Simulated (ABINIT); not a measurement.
CsI:

```
Cs I
1.0
     0.00000    3.90508    3.90508
     3.90508    0.00000    3.90508
     3.90508    3.90508    0.00000
Cs I
1 1
Direct
  0.00000 0.00000 0.00000
  0.50000 0.50000 0.50000
```

The cell comes from a database or a generator and needn't be the stable form of this composition.

* Program: ABINIT 10.8.3 (patched build)
* Task: single point
* Functional: PBE
* Potentials or basis: JTH PAW PBE v2.0
* Cutoff: 544 eV
* k mesh: 6 × 6 × 6
* Occupations: fermi-dirac, width 0.05 eV
* Spin: no spin polarisation

On this cell: pressure 0.1 GPa; largest force zero by symmetry; band gap on the k mesh 3.89 eV, direct.

The same run follows on a disturbed copy (atoms moved at random, drawn with an rms of 0.05 Å):

```
Cs I
1.0
     0.00000    3.90508    3.90508
     3.90508    0.00000    3.90508
     3.90508    3.90508    0.00000
Cs I
1 1
Direct
  0.00110 0.00043 0.98886
  0.51147 0.49353 0.49379
```

What does the disturbed cell give?

The energy moves by +0.7 meV/atom; pressure 0.1 GPa; largest force 0.049 eV/Å; band gap on the k mesh 3.89 eV, direct.

Forces in eV/Å, atoms in the order of the input:
```
Cs  -0.006  0.047  0.011
I    0.006 -0.047 -0.011
```

Caveats: spin-orbit coupling is left out, which moves the levels of the heavy elements.

Run times: of two timed runs behind this (PBE single point; inputs of 2 atoms), the shorter needed 24 s of wall time and the longer 2.5 min, on one thread of Arm Neoverse V1. Launch command: `abinit run.abi > log 2>&1`. The hosts were shared with other jobs.
